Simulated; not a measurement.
**Trial inputs on AuCN**

The reference input for the program (plane-wave DFT with PAW):

```yaml
crystal:
  lattice:
    - [3.661579871, 0.0, 0.0]
    - [-1.8307899355, 3.1710211862, 0.0]
    - [0.0, 0.0, 5.113458]
  atoms:
    - { symbol: C, position: [0.0, 0.0, 0.39928] }
    - { symbol: Au, position: [0.0, 0.0, 0.019144] }
    - { symbol: "N", position: [0.0, 0.0, 0.627577] }
basis:
  ecutwfc: 420
kpoints:
  mp_grid: { grid: [6, 6, 4] }
hamiltonian:
  xc: pbe
scf:
  occupations: { method: gaussian, width: 0.1 }
output:
  forces: true
  stress: true
  eigenvalues: true
```

Command:

```bash
dft run input.yaml --threads 1 --pin off --max-ram 1331MiB --backend cpu --events-out ev --progress --plain --runs-dir out
```

The run converges in 7 SCF iterations on 21 irreducible k-points: pressure -0.92 GPa, largest force 0.195 eV/Å, gap on the sampled k-points 1.85 eV.

The inputs are trials, many of them unsound on purpose. Their numbers show the effect of the settings and aren't properties of the material. Each trial's input is given as a difference from the reference's; energies are extrapolated to zero smearing where there is one, and pressure is positive in compression. Charged cells sit in a uniform background, and their pressures hang on that convention.

Trial 1:

```diff
 scf:
-  occupations: { method: gaussian, width: 0.1 }
+  occupations: { method: fixed }
+  convergence: { dr2_threshold: "1e-5 eV" }
```

The run converges in 6 SCF iterations on 21 irreducible k-points: the reference's energy to 0.01 meV per atom, pressure -0.92 GPa, largest force 0.195 eV/Å, gap on the sampled k-points 1.85 eV. It warns that the SCF threshold is loose for the forces; that the SCF threshold is loose for the stress.

Trial 2:

```diff
 crystal:
   lattice:
-    - [3.661579870959, 0.0, 0.0]
-    - [-1.830789935479, 3.171021186236, 0.0]
-    - [0.0, 0.0, 5.113458]
+    - [3.661579870959, 0.0, 0.0]
+    - [-1.830789935479, 3.171021186236, 0.0]
+    - [1.830789935479, 3.171021186236, 0.0]
 scf:
-  occupations: { method: gaussian, width: 0.1 }
+  occupations: { method: cold }
+  lower_state_search: "off"
+  eigensolver: { real_solve: false }
+  max_iter: 63
```

The program refuses the input:

```text
Error: invalid value for `crystal.lattice`: the lattice is degenerate (Ω = 0 Å³): its volume is under 1e-10 Å³
```

Next try, with these keys changed back:

```diff
 crystal:
   lattice:
-    - [3.661579871, 0.0, 0.0]
-    - [-1.8307899355, 3.1710211862, 0.0]
-    - [1.830789935479, 3.171021186236, 0.0]
+    - [3.661579871, 0.0, 0.0]
+    - [-1.8307899355, 3.1710211862, 0.0]
+    - [0.0, 0.0, 5.113458]
```

The run converges in 7 SCF iterations on 21 irreducible k-points: the reference's energy to 0.01 meV per atom, pressure -0.92 GPa, largest force 0.195 eV/Å, gap on the sampled k-points 1.85 eV.

Trial 3:

```diff
 crystal:
   atoms:
-    - { symbol: "N", position: [0.0, 0.0, 0.627577] }
+    - { symbol: "N", position: [0.0, 0.0, 0.627577], spin: -0.1 }
+  symmetry: { detect: false }
 basis:
-  ecutwfc: 420
+  ecutwfc: 210
 scf:
+  lower_state_search: "off"
 output:
+  populations: true
+magnetization:
+  spin_polarized: true
```

The run converges in 14 SCF iterations on 76 irreducible k-points: energy 3.45 eV per atom above the reference, pressure -0.39 GPa (unreliable at so low a cutoff), largest force 1.535 eV/Å (unreliable too), gap on the sampled k-points 1.88 eV, cell moment 0.00 μB. It warns that the cutoff lies under the recommended one, 420 eV for these potentials; that the starting moments were lost.

Trial 4:

```diff
 basis:
-  ecutwfc: 420
+  ecutwfc: "27 Ry"
 hamiltonian:
-  xc: pbe
+  xc: pw92
 scf:
-  occupations: { method: gaussian, width: 0.1 }
+  occupations: { method: fixed }
+relax:
+  adjacent_minimum: "off"
+  f_tol: 0.06
+  max_steps: 30
+  cell: { fix: [shape] }
```

The relaxation ends after 7 steps and 45 SCF iterations, 32.4 meV per atom in free energy under its start, at 18.27 Å³/atom: pressure -0.05 GPa, largest force 0.007 eV/Å, gap on the sampled k-points 1.38 eV. It warns that the cutoff lies under the recommended one, 420 eV for these potentials.

Trial 5:

```diff
 basis:
+  precision: f64
 kpoints:
-  mp_grid: { grid: [6, 6, 4] }
+  mp_grid: { kspacing: 1.2 }
+  band_path: { path: [VBM, CBM], npoints: 5 }
 hamiltonian:
-  xc: pbe
+  xc: lda
 scf:
-  occupations: { method: gaussian, width: 0.1 }
+  occupations: { method: fixed }
+  n_extra_bands: 0
+  mixing: { algorithm: broyden, ndim: 20, globalisation: backtrack }
+  max_iter: 100
```

The run converges in 7 SCF iterations on 4 irreducible k-points: pressure -0.34 GPa, largest force 0.866 eV/Å, gap on the sampled k-points 1.57 eV.

Trial 6 (volume scaled):

```diff
 crystal:
   lattice:
-    - [3.661579871, 0.0, 0.0]
-    - [-1.8307899355, 3.1710211862, 0.0]
-    - [0.0, 0.0, 5.113458]
+    - [3.2741898603, 0.0, 0.0]
+    - [-1.6370949301, 2.8355315958, 0.0]
+    - [0.0, 0.0, 4.5724613212]
+total_charge: 0.1
 basis:
-  ecutwfc: 420
+  ecutwfc: "20 Ha"
 kpoints:
-  mp_grid: { grid: [6, 6, 4] }
+  mp_grid: { grid: [3, 3, 2], shift: [0.5, 0.5, 0.5] }
+  band_path: { path: [[0, 0, 0], [0.5, 0, 0], [0.5, 0.5, 0.5]], npoints: 4 }
 hamiltonian:
-  xc: pbe
+  xc: pw92
+  hubbard:
+    sites: [{ species: Au, l: d, u_eff: 0.73 }]
+    projectors: ortho-atomic
+  dispersion: d3bj
 scf:
+  max_iter: 30
+  convergence: { dr2_threshold: "1e-8 eV" }
```

The run converges in 10 SCF iterations on 4 irreducible k-points: pressure 49.98 GPa (with the neutralising background of the charged cell), largest force 14.912 eV/Å, no gap. It warns that the dispersion damping is borrowed from another functional; that the SCF threshold is loose for the stress; that the mesh lowers the symmetry. Under a U the state reached may not be the lowest.

Wall-clock times with 3 atoms in the input, where recorded: PBE single point (4 runs), 1.9 to 8.2 s each; LDA+D3(BJ)+U single point, 2.3 s; LDA single point, 3.9 s; LDA cell relaxation, 12 s. They ran on one thread (processor not recorded). Each time covers all that its run computed. The program was a development build.
